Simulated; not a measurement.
**AlGaN2: energy along a strain**

AlGaN2, P3m1, a = 3.145 Å, c = 5.097 Å (as given, not relaxed at this level: -5.0 GPa, forces to 0.18 eV/Å). The structure is a Materials Project entry; whether it is the stable form wasn't checked. The program: LDA, PAW, 420 eV, Γ-centred 9×9×6 mesh on 4 atoms, Gaussian smearing 0.05 eV; no spin polarisation. Cell vectors (Å): 3.145 0.000 0.000; -1.573 2.724 0.000; 0.000 0.000 5.097. The cell is strained by x per cent times the pattern (0 0 1 0 0 0) in the order xx yy zz yz xz xy (engineering shears), with fractional coordinates held. y is the free energy over the start, V0 = 10.917 Å³/atom.

| x (%) | y (meV/atom) |
| --- | --- |
| -6.00 | ? |
| -4.50 | 19.52 |
| -3.00 | 4.70 |
| -1.50 | -1.41 |
| 0.00 | 0.00 |
| 1.50 | 8.21 |
| 3.00 | 22.26 |
| 4.50 | 41.55 |
| 5.25 | 52.96 |
| 6.00 | 65.41 |

Fit y = c1 x + c2 x² + c3 x³ to the other rows, get the stiffness along the pattern, and predict the missing energy.

Least squares on the rows shown. y = 3.2669 x + 1.5081 x² − 0.039595 x³. The clamped-ion stiffness p·C·p = 2 × 15.08 eV × 160.2 / 10.917 Å³ = 443 GPa, which is C33 in these axes (second derivative at the start, which stands under stress). At x = -6.00 the fit asked for gives 43.24 meV/atom. The run gave 44.11 meV/atom, so the fit is 0.87 meV/atom too low, 1.3 % of the span of the series, against an rms of 0.07 meV/atom on the fitted rows. The row lies outside the fitted range. With a term in x⁴ added, a fit to the same known rows predicts 44.02 meV/atom, so most of the miss is curvature that the known rows already hold.

Cost: 10 of the runs behind this (LDA single point; inputs of 4 atoms) took 1.8 to 6.9 s of wall time each (median 5.4 s), on 1 to 2 threads of Intel Xeon 6975P-C (Granite Rapids), where recorded. Launch command of the longest: `dft run input.yaml --threads 1 --pin off --max-ram 1228MiB --backend cpu --events-out ev --progress --plain --runs-dir out`. Some hosts were shared, and the program was a development build.
